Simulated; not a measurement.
Here is a calculation.

The input input.yaml:

```yaml
crystal:
  lattice:
    - [4.02, 0.0, 0.0]
    - [0.0, 4.02, 0.0]
    - [0.0, 0.0, 4.02]
  atoms:
    - { symbol: Ba, position: [0.0, 0.0, 0.0] }
    - { symbol: Fe, position: [0.5, 0.5, 0.5], spin: 3.0 }
    - { symbol: O, position: [0.5, 0.0, 0.5] }
    - { symbol: O, position: [0.0, 0.5, 0.5] }
    - { symbol: O, position: [0.5, 0.5, 0.0] }
hamiltonian:
  xc: r2scan
  pseudopotentials: { kind: paw }
magnetization:
  spin_polarized: true
kpoints:
  mp_grid: { grid: [7, 7, 7] }
scf:
  occupations: { method: fermi_dirac, width: 0.05 }
output:
  forces: true
  stress: true
  eigenvalues: true
relax:
  f_tol: 0.01
  max_steps: 40
  cell: { stress_tol: 0.05 }
```

Potentials or basis: built-in PAW.

The run is started by

```bash
$ dft run input.yaml --threads 2 --pin off --max-ram 5632MiB --backend cpu --events-out ev --progress --plain --runs-dir out
```

Q: Estimate the space group after relaxing (to 0.05 Å).

A: Pm-3m (No. 221).

Q: Predict the net moment.

A: 3.99 μB per cell.

The path:
```tsv
step	energy change (eV)	largest force (eV/Å)	volume (Å³)
1	0.0000	0.0000	64.96
2	-0.1107	0.0000	61.47
3	-0.1121	0.0000	61.05
4	-0.1121	0.0000	61.09
5	-0.1094	0.0000	61.09
```

Caveat: the magnetic or orbital state may not be the lowest; the plane-wave basis is chosen anew once the cell has moved, so the energies of steps on either side of that aren't comparable; a cell with one magnetic atom can't hold antiferromagnetic order, which such compounds often take; semilocal functionals often make such compounds metallic where correlation or magnetic order opens a gap, which also shifts bond lengths; the PAW data sets come from PBE, with cores solved anew for the run's functional, which leaves a small shift of forces and pressure. The run has no spin-orbit coupling, so splittings on Ba are missing.
